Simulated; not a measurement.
Compressing Al2O3: a fit and a missing row

Al2O3, R3m, a = 3.003 Å, c = 17.340 Å. This isn't the usual stable structure of the compound. The program: r2SCAN, PAW, 500 eV, Γ-centred 12×12×12 mesh on 5 atoms, Gaussian smearing 0.02 eV; no spin polarisation. Shape and atoms are relaxed at each volume; pressure is positive in compression.

```tsv
V (Å³/atom)	P (GPa)
7.944	38.39
8.214	26.51
8.485	?
8.756	7.54
9.027	0.00
9.298	-6.48
9.568	-12.03
```

Q: Take V0 = 9.027 Å³/atom, fit the third-order Birch–Murnaghan form to the other rows, and predict the missing pressure.

A: With the Eulerian strain f = ½[(V0/V)^(2/3) − 1] and y = P/[3f(1 + 2f)^(5/2)], the form is the line y = B0 + 1.5 B0 (B0′ − 4) f. Rows (f, y): 0.04447, 232.6; 0.03247, 232.5; 0.01026, 232.8; -0.00976, 232.5; -0.01903, 232.2. Means f = 0.01168, y = 232.52; Σ(Δf)² = 0.002912, ΣΔfΔy = 0.01207; the slope is their ratio. y = 232.5 + 4.143 f GPa, so B0 = 232.5 GPa and B0′ = 4 + 2 × (4.143)/(3 × 232.5) = 4.01. At V = 8.485, f = 0.02107, y = 232.59 and P = 16.30 GPa. The run gave 16.30 GPa, the same to the digits shown.

Wall times with 5 atoms in the input, where recorded: r2SCAN fixed-volume relaxation (6 runs), 97 s to 3.3 min each; r2SCAN cell relaxation, 4.1 min. They ran on one thread of Arm Neoverse V2 or Intel Xeon at 2.7 GHz. This isn't a like-for-like benchmark. The hosts were shared with other jobs. The program was a development build.
